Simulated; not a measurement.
Space group Fm-3m (No. 225). a = 5.759 Å, b = 5.759 Å, c = 5.759 Å, α = 90.00°, β = 90.00°, γ = 90.00°
```tsv
atom	site	symmetry	x	y	z
Y	4a	m-3m	0.0000	0.0000	0.0000
Se	4b	m-3m	0.5000	0.0000	0.0000
```

Equation of state of this YSe structure (not necessarily the ground state), with shape and atoms relaxed at each volume where symmetry leaves them free. It has no gap at any of these volumes. Theory: DFT r2SCAN, scalar-relativistic, plane waves, PAW.

Settings: cutoff 500 eV, Γ-centred mesh 12×12×12 on the computed 2-atom cell, Gaussian smearing of 0.10 eV; no spin polarisation.

```json
{"V (Å³/atom)": "21.011", "E − E(largest V) (meV/atom)": "59.70", "P (GPa)": "14.16"}
{"V (Å³/atom)": "21.727", "E − E(largest V) (meV/atom)": "6.64", "P (GPa)": "9.72"}
{"V (Å³/atom)": "22.443", "E − E(largest V) (meV/atom)": "-28.09", "P (GPa)": "5.95"}
{"V (Å³/atom)": "23.160", "E − E(largest V) (meV/atom)": "-47.23", "P (GPa)": "2.73"}
{"V (Å³/atom)": "23.876", "E − E(largest V) (meV/atom)": "-53.09", "P (GPa)": "0.00"}
{"V (Å³/atom)": "24.592", "E − E(largest V) (meV/atom)": "-47.65", "P (GPa)": "-2.33"}
{"V (Å³/atom)": "25.308", "E − E(largest V) (meV/atom)": "-32.60", "P (GPa)": "-4.32"}
{"V (Å³/atom)": "26.263", "E − E(largest V) (meV/atom)": "0.00", "P (GPa)": "-6.51"}
```

Fit a third-order Birch–Murnaghan equation to E(V).

V0 = 23.87 Å³/atom, B0 = 84 GPa, B0' = 4.3.

Spin polarisation was left out, and a magnetic state may lie lower.

Wall-clock times with 2 atoms in the input, where recorded: r2SCAN single point (7 runs), 7 to 12 s each; r2SCAN cell relaxation, 39 s. They ran on one thread of Arm Neoverse V1. Launch command: `dft run input.yaml --threads 1 --pin off --max-ram 2560MiB --backend cpu --events-out ev --progress --plain --runs-dir out`. The times give a sense of scale, and aren't a controlled comparison. The hosts were shared with other jobs. The program was a development build.
